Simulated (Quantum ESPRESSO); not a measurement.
## TaRu under changes of volume

One of the cells (16.122 Å³/atom); the others are scaled copies at fixed shape and fractional positions:

```xyz
2
Lattice="1.6541 -2.3416 0.0000 1.6541 2.3416 0.0000 0.0000 0.0000 4.1624" Properties=species:S:1:pos:R:3 pbc="T T T"
Ta    1.6541    0.0000    2.0812
Ru    0.0000    0.0000    0.0000
```

The cell comes from a database or a generator and needn't be the stable form of this composition.

```yaml
Program: Quantum ESPRESSO 7.5
Functional: PBE
Potentials_or_basis: SSSP 1.3 efficiency PBE
Cutoff: 816 eV
Density_cutoff: 5987 eV
k_mesh: 10 × 10 × 7
Occupations: fermi-dirac, width 0.05 eV
Spin: no spin polarisation
```

```tsv
volume (Å³/atom)	energy over the lowest point (meV/atom)	pressure (GPa)
15.155	42.09	15.9
15.477	16.56	9.6
15.800	2.93	4.0
16.122	0.00	-1.0
16.445	6.66	-5.5
16.767	21.92	-9.6
17.090	?	?
```

Problem. What does the run at 17.090 Å³/atom give?

Solution. Energy over the lowest point 44.91 meV/atom; pressure -13.2 GPa.

Worked out: A Birch-Murnaghan fit of order 3 (a polynomial in V^(-2/3)) to the other rows has its minimum at 16.05 Å³/atom with B0 = V·E''(V) = 242 GPa and B' = 4.4 at fixed shape and positions, which overstates the stiffness. It gives 44.95 meV/atom at 17.090 Å³/atom, against the run's 44.91, and -dE/dV = -13.2 GPa, against -13.2.

Energies are extrapolated to zero smearing.

Time and hardware: 7 timed runs behind this (PBE single point; inputs of 2 atoms) needed 39 to 46 s of wall time each (median 42 s), on 2 MPI ranks of Arm Neoverse V1. Launch command: `OMP_NUM_THREADS=1 mpirun -n 2 pw.x -nk 2 -in pw.in > pw.out`. The hosts were shared with other jobs.
